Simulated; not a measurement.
**Charge transition levels of the Ag on the K site in K$_{2}$S, term by term**

Computed with DFT PBE, scalar-relativistic, plane waves, PAW. (420 eV cutoff, 2×2×2 k-mesh, shifted by half a step, Gaussian smearing of 0.01 eV, collinear spin in charge +1, -1 alone)

Host crystal, relaxed:

```
K S
1.0
     0.00000    3.73104    3.73104
     3.73104    0.00000    3.73104
     3.73104    3.73104    0.00000
K S
2 1
Direct
  0.75000 0.75000 0.75000
  0.25000 0.25000 0.25000
  0.00000 0.00000 0.00000
```

The Ag on the K site was set at (0.750, 0.750, 0.750) of the host cell, in a supercell of 48 sites (1662 Å³), relaxed at fixed cell in each charge q. The host's Kohn–Sham gap is 2.32 eV and its static dielectric constant 6.4 (mean). For each charge: the supercell's free energy over the neutral one with q electrons exchanged at the valence band top, F(q) − F(0) + qE_v; the image-charge term; and the term that aligns the potential far from the defect with the host's.

```
 q F(q) − F(0) + qE_v (eV) image charge (eV) alignment (eV)
+1                   -0.096              0.275          -0.082
 0                    0.000              0.000           0.000
-1                    2.312              0.275          -0.078
```

Task: Add the terms and find the levels between neighbouring charges, ε(q/q′) = [A(q′) − A(q)]/(q − q′), with and without the two corrections.

Result: A(q): 0.097 eV for +1, 0.000 eV for 0, 2.508 eV for -1.
```
 level corrected (eV over E_v) uncorrected (eV)
(+1/0)                    -0.10              0.10
(0/-1)                     2.51              2.31
```

As a check, a point charge in a simple cubic cell of this volume has q²αe²/(2εL) = 0.270 q² eV (e² = 14.40 eV Å, α = 2.837, L = 11.85 Å); the shape of the real cell can change it somewhat. The term grows as q², so it pushes donor levels down and acceptor levels up. The program doubts the alignment for q = +1, -1, so levels beside it are uncertain by about that term.

Task: Which of these charges is lowest with the Fermi level at the valence band top, at mid-gap and at the conduction band bottom?

Result: The line A(q) + qE_F that lies lowest gives the charge: 0 at E_F = 0.00 eV, 0 at E_F = 1.16 eV, 0 at E_F = 2.32 eV. (+1/0) and (0/-1) fall outside this Kohn–Sham gap, so the change of charge isn't reached within it; the real gap is usually wider and may hold a localised level, while a level that comes from a carrier in the host's bands only marks the band edge and moves with it. In charge +1 the cell has partly filled levels, from a carrier spread over the host's bands, a defect level that the small cell broadens into a band, or a degenerate defect level that the symmetric start can't split, so the levels beside it are doubtful. In charge +1 the extra carrier may sit in the host's bands, sampled away from their edge; a term of -0.10 eV would put the level beside it at that edge (it also undoes corrections that don't apply to a spread carrier) and isn't included above. Charges beyond those computed could lie lower near the band edges.

Task: The neutral defect forms at 2.08 eV with atoms taken from and returned to the elements. What are the formation energies at those three Fermi levels, and what share of sites would hold the defect at 1200 K with E_F at mid-gap, if the host still stood at that temperature?

Result: E_f = E_f(0) + A(q) + qE_F = 2.08, 2.08, 2.08 eV. In the dilute limit the share is exp(−E_f/k_BT) = exp(−2.081/0.1034) = 1.8×10⁻⁹, leaving out degeneracy and vibrational entropy. Both elements stand at their elemental potentials, a limit that the host or competing compounds often put out of reach. The small cell and the narrow Kohn–Sham gap leave errors of tenths of an eV or more, which change the share by orders of magnitude.

Timing: 7 of the runs behind this took 4.4 s to 6.6 min of wall time each (median 25 s), on 1 to 10 threads of various AMD EPYC and Intel Xeon processors (where recorded). Among them: PBE single point, 7.4 s on 4 threads; PBE relaxation (3 runs), 1.8 to 6.6 min each on 4 threads. Launch command of the longest: `dft run input.yaml --threads 4 --pin off --max-ram 6144MiB --backend cpu --events-out ev --progress --plain --runs-dir out`. Each time covers all that its run computed. Some machines were shared, so the times are rough. The program was a development build.
